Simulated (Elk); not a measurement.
Runs of Elk 11.2.3 (patched build) on NaCl. The structure is cubic, space group Pm-3m (No. 221). Conventional cell: a = 3.502 Å, b = 3.502 Å, c = 3.502 Å, α = 90.00°, β = 90.00°, γ = 90.00°. Cl (site symmetry m-3m) is surrounded by 8 Na at 3.03 Å. Na (site symmetry m-3m) is surrounded by 8 Cl at 3.03 Å. Measurements of this composition are mostly on another form, of space group No. 225.

```csv
task,level,potentials or basis,band path,tasks,muffin-tin radii,gmaxvr,lmaxapw,rgkmax,gap on the mesh (eV)
band structure,LDA,APW+lo,G-X-M-G-R-X,"[0, 21]","Cl 2.2, Na 2.2 bohr",14,9,8,(a)
single point,PBE,APW+lo,-,[0],"Na 2.2, Cl 2.2 bohr",14,9,8,3.99
band structure,PBEsol,APW+lo,G-X-M-G-R-X,"[0, 21]","Cl 2.2, Na 2.2 bohr",14,9,8,3.85
single point,PBE,APW+lo converged,-,"[0, 33, 43, 53]","Na 2.2, Cl 2.2 bohr",20,10,10,3.97
band structure,TB-mBJ,APW+lo,G-X-M-G-R-X,"[0, 21]","Cl 2.2, Na 2.2 bohr",14,9,8,(b)
```

Alike in all rows: no spin polarisation; cell as given; k mesh 8 × 8 × 8; smearing fermi-dirac 0.05 eV.

Question: Estimate the missing entries.

Answer: (a) 3.61; (b) 7.57.

Caveats: this is a model potential without an energy functional, so only levels have meaning (some runs).

A k mesh can miss the band edges.

Wall-clock times with 2 atoms in the input: LDA band structure, 10 s; PBEsol band structure, 11 s; PBE single point (2 runs), 11 to 60 s each; TB-mBJ band structure, 45 s. They ran on 2 threads of Arm Neoverse V1 or Arm Neoverse V2. Launch command: `OMP_NUM_THREADS=2 elk`. Each time covers all that its run computed. The hosts were shared with other jobs.
